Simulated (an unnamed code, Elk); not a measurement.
CaPd: Fourier components of the all-electron density

```
Ca Pd
1.0
     3.50569    0.00000    0.00000
     0.00000    3.50569    0.00000
     0.00000    0.00000    3.50569
Ca Pd
1 1
Direct
  0.00000 0.00000 0.00000
  0.50000 0.50000 0.50000
```

Atom numbers follow the list: Ca1, Pd2.

The cell is the one relaxed in the Materials Project (mp-213), not relaxed further here; entries there can be hypothetical.

Spin polarisation is left out, and whether a magnetic state lies lower isn't shown here.

These are results of DFT, PBE, all-electron APW+lo, Dirac cores, scalar-relativistic bands (Elk 11.2.3 with local patches), not measurements.

Sampling and basis: a Γ-centred 9×9×9 k mesh, Fermi–Dirac smearing of 0.0816 eV, R·Kmax = 8 on the mean sphere radius, lmax = 10, no spin polarisation; local orbitals for empty d or f shells were added to the species files; the unnamed code's LAPW agrees with Elk's plain run of this crystal in finding no gap (where the two part, Elk's levels and gaps are left out).

|F| is in electrons for the cell listed above (2 atoms), for atoms at rest (no thermal factor, no anomalous dispersion); h k l refer to that cell's reciprocal vectors, one member of each set of equal d and |F|.

(1) List the first reflections with d and |F|.

(2) What is F(000)?

## Answers

(1) 
| h k l | count | d (Å) | sin θ/λ (1/Å) | F modulus (e) |
| --- | --- | --- | --- | --- |
| 1 0 0 | 6 | 3.5057 | 0.143 | 24.49 |
| 1 -1 0 | 12 | 2.4789 | 0.202 | 51.14 |
| 1 1 1 | 8 | 2.0240 | 0.247 | 21.10 |
| 0 0 2 | 6 | 1.7528 | 0.285 | 44.24 |
| 1 2 0 | 24 | 1.5678 | 0.319 | 19.24 |
| 1 -2 1 | 24 | 1.4312 | 0.349 | 39.77 |
| 0 2 -2 | 12 | 1.2394 | 0.403 | 36.53 |
| 0 3 0 | 6 | 1.1686 | 0.428 | 16.80 |
| 1 -2 2 | 24 | 1.1686 | 0.428 | 16.83 |
| 3 1 0 | 24 | 1.1086 | 0.451 | 34.08 |
| 1 -3 1 | 24 | 1.0570 | 0.473 | 15.93 |
| 2 -2 -2 | 8 | 1.0120 | 0.494 | 32.25 |
| 3 -2 0 | 24 | 0.9723 | 0.514 | 15.20 |
| 3 -1 -2 | 48 | 0.9369 | 0.534 | 30.74 |
| 0 4 0 | 6 | 0.8764 | 0.571 | 29.47 |
| 2 -2 -3 | 24 | 0.8503 | 0.588 | 14.03 |
| 4 -1 0 | 24 | 0.8503 | 0.588 | 14.01 |
| 1 1 4 | 24 | 0.8263 | 0.605 | 28.45 |
| 3 0 3 | 12 | 0.8263 | 0.605 | 28.47 |
| 1 3 -3 | 24 | 0.8043 | 0.622 | 13.55 |
| 0 2 4 | 24 | 0.7839 | 0.638 | 27.57 |
| 1 4 -2 | 48 | 0.7650 | 0.654 | 13.12 |
| 3 2 3 | 24 | 0.7474 | 0.669 | 26.81 |
| 4 2 2 | 24 | 0.7156 | 0.699 | 26.09 |
| 3 0 4 | 24 | 0.7011 | 0.713 | 12.40 |
| 5 0 0 | 6 | 0.7011 | 0.713 | 12.38 |
| 1 3 4 | 48 | 0.6875 | 0.727 | 25.45 |
| 5 0 -1 | 24 | 0.6875 | 0.727 | 25.42 |
| 3 -3 3 | 8 | 0.6747 | 0.741 | 12.10 |
| 5 1 -1 | 24 | 0.6747 | 0.741 | 12.08 |

(2) The number of electrons in the cell, 66.

Wall time of the runs with 2 atoms in the input: unnamed code, 28 s on one thread (processor not recorded). Some hosts were shared with other jobs. The unnamed code was a development build.
